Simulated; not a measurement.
This run on Ti2Ag needs a look.

input.yaml

```yaml
crystal:
  lattice:
    - [-1.47266412, 1.47266412, 5.91195787]
    - [1.47266412, -1.47266412, 5.91195787]
    - [1.47266412, 1.47266412, -5.91195787]
  atoms:
    - { symbol: Ag, position: [0.0, 0.0, 0.0] }
    - { symbol: Ti, position: [0.67151062, 0.67151062, 0.0] }
    - { symbol: Ti, position: [0.32848938, 0.32848938, 0.0] }
hamiltonian:
  xc: PBE-sol
  pseudopotentials: { kind: paw }
kpoints:
  mp_grid: { grid: [13, 13, 13] }
scf:
  occupations: { method: fermi_dirac, width: 0.05 }
  max_iter: 75
output:
  forces: true
  stress: true
  eigenvalues: true
relax:
  f_tol: 0.01
  max_steps: 40
  cell: { stress_tol: 0.05 }
```

Potentials or basis: built-in PAW.

The run is started by

```console
$ dft run input.yaml --threads 2 --pin off --max-ram 5632MiB --backend cpu --events-out ev --progress --plain --runs-dir out
```

Output:

```text
Error: YAML parse error: error: line 11 column 7: hamiltonian.xc: unknown variant `PBE-sol`, expected one of `lda`, `lda-pw`, `pw92`, `pbe`, `pbesol`, `rpbe`, `revpbe`, `blyp`, `pbe0`, `revpbe0`, `b3lyp`, `b3lyp5`, `hse06`, `wpbeh`, `hiss`, `lc_wpbe`, `cam_b3lyp`, `hf`, `r2scan`, `r2scanh`, `r2scan0`, `r2scan50`
  --> <input>:11:7
   |
 9 |     - { symbol: Ti, position: [0.32848938, 0.32848938, 0.0] }
10 | hamiltonian:
11 |   xc: PBE-sol
   |       ^ hamiltonian.xc: unknown variant `PBE-sol`, expected one of `lda`, `lda-pw`, `pw92`, `pbe`, `pbesol`, `rpbe`, `revpbe`, `blyp`, `pbe0`, `revpbe0`, `b3lyp`, `b3lyp5`, `hse06`, `wpbeh`, `hiss`, `lc_wpbe`, `cam_b3lyp`, `hf`, `r2scan`, `r2scanh`, `r2scan0`, `r2scan50`
12 |   pseudopotentials: { kind: paw }
13 | kpoints:
   |
```

**Question.** What happened, and what is wrong with the input?

**Answer.** The program refused the input. The input holds a flaw that was put in on purpose: an unknown functional (hamiltonian.xc = PBE-sol).
